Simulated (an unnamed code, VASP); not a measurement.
Two plane-wave programs on VH2

```xyz
3
Lattice="0.0000 2.1355 2.1355 2.1355 0.0000 2.1355 2.1355 2.1355 0.0000" Properties=species:S:1:pos:R:3 pbc="T T T"
V     0.0000    0.0000    0.0000
H     1.0677    1.0677    1.0677
H     3.2032    3.2032    3.2032
```

Alike in both runs: task relaxation of cell and atoms; functional PBE; k mesh 16 × 16 × 16; occupations gaussian, width 0.1 eV; no spin polarisation.

|  | VASP | unnamed code |
| --- | --- | --- |
| version | VASP 6.6.1 | unnamed code |
| potentials or method | VASP PAW PBE potentials, release 64 (V_sv, H) | scalar-relativistic, plane waves, PAW |
| plane-wave cutoff (eV) | 600 | 420 |
| valence electrons in the cell | 15 | 15 |

```tsv
	VASP	unnamed code	unnamed code less VASP
gap on the k mesh at the Fermi level, each at its own relaxed structure (eV)	none	none	-
relaxed volume (Å³/atom)	6.22	6.22	-0.006
relaxed cell length with the largest relative difference (Å)	2.978	2.977	-0.0009
energy change over the relaxation (meV/atom)	-6	-6	-0.3
```

A gap of «none» marks a metal or a gap that the smearing closes.

Cost of the runs:

|  | VASP | unnamed code |
| --- | --- | --- |
| wall time | not given | 1.7 s |
| run on | 1 core | 4 threads |
| processor | Intel Xeon 6975P-C (Granite Rapids) | AMD EPYC 9R45 (Zen 5) |
| launch command | `mpirun -np 1 vasp_std > vasp.out` | `dft run input.yaml --threads 4 --pin off --max-ram 9216MiB --backend cpu --events-out ev --progress --plain --runs-dir out` |

Each run was timed once on a shared host, so it is rough. The unnamed code's time covers its whole relaxation, of 5 steps. The unnamed code was a development build. These times show the scale of the cost.
